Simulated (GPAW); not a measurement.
The system is Fe3Ge.

```
CELL_PARAMETERS angstrom
3.66050 0.00000 0.00000
0.00000 3.66050 0.00000
0.00000 0.00000 3.66050
ATOMIC_POSITIONS crystal
Ge 0.00000 0.00000 0.00000
Fe 0.50000 0.00000 0.50000
Fe 0.50000 0.50000 0.00000
Fe 0.00000 0.50000 0.50000
```

The cell comes from a database or a generator and needn't be the stable form of this composition.

```yaml
Program: GPAW 26.7.0
Task: relaxation of cell and atoms
Functional: PBEsol
Potentials_or_basis: PAW data sets generated in the run's folder for this functional
Cutoff: 600 eV
Basis: pw
k_mesh: 7 × 7 × 7
Occupations: fermi-dirac, width 0.05 eV
Spin: collinear spin, ferromagnetic start
Starting_moments: "[0.0, 3.0, 3.0, 3.0] μB"
```

At the start: pressure -9.9 GPa; volume 12.26 Å³/atom.

Task: Where does the relaxation end?

Result: Over 4 steps the energy falls by 20.6 meV/atom and the volume is 11.63 Å³/atom (-5.2 %); space group Pm-3m (No. 221, to 0.05 Å); moment 6.24 μB per cell.

The path:
```csv
step,energy change (eV),largest force (eV/Å),pressure (GPa),volume (Å³)
1,0.0000,0.0000,-9.90,49.05
2,-0.0228,0.0000,-8.60,48.65
3,-0.0816,0.0000,1.02,46.27
4,-0.0826,0.0000,-0.07,46.50
```

Final structure:
```
CELL_PARAMETERS angstrom
3.59605 0.00000 0.00000
0.00000 3.59605 0.00000
0.00000 0.00000 3.59605
ATOMIC_POSITIONS crystal
Ge 0.00000 0.00000 0.00000
Fe 0.50000 0.00000 0.50000
Fe 0.50000 0.50000 0.00000
Fe 0.00000 0.50000 0.50000
```

Caveat: each step starts from the last one's moments, so a moment once lost doesn't come back; the real-space grid changes only in steps as the cell moves.

The PBEsol cell relaxation behind this (4 atoms in its input) needed 2 min on one thread of AMD EPYC 7R43 (Zen 3). The host was shared with other jobs.
